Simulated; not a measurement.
Space group Fm-3m (No. 225). a = 6.285 Å, b = 6.285 Å, c = 6.285 Å, α = 90.00°, β = 90.00°, γ = 90.00°
| atom | site | symmetry | x | y | z |
| --- | --- | --- | --- | --- | --- |
| In | 4a | m-3m | 0.0000 | 0.0000 | 0.0000 |
| Te | 4b | m-3m | 0.5000 | 0.0000 | 0.0000 |

Equation of state of this InTe structure (not necessarily the ground state), with shape and atoms relaxed at each volume where symmetry leaves them free. It has no gap at any of these volumes. Method: DFT PBE, scalar-relativistic, plane waves, PAW.

Plane waves to 420 eV, a k mesh through Γ of 12×12×12 on the computed 2-atom cell and Gaussian smearing (0.10 eV); no spin polarisation.

| V (Å³/atom) | E − E(largest V) (meV/atom) | P (GPa) |
| --- | --- | --- |
| 27.312 | 40.61 | 7.02 |
| 28.243 | 6.52 | 4.78 |
| 29.174 | -15.52 | 2.89 |
| 30.106 | -27.55 | 1.33 |
| 31.037 | -31.25 | 0.03 |
| 31.968 | -28.02 | -1.05 |
| 32.899 | -19.11 | -1.95 |
| 34.140 | 0.00 | -2.92 |

Fit a third-order Birch–Murnaghan equation to E(V).

V0 = 31.04 Å³/atom, B0 = 39 GPa, B0' = 5.2.

Spin-orbit coupling is left out, which matters for the bands of heavy elements.

Wall-clock times with 2 atoms in the input, where recorded: PBE single point (7 runs), 3.5 to 4.7 s each on one thread (processor not recorded); PBE cell relaxation, 16 s on one thread of Arm Neoverse V2. Each time covers all that its run computed. Some hosts were shared with other jobs. The program was a development build.
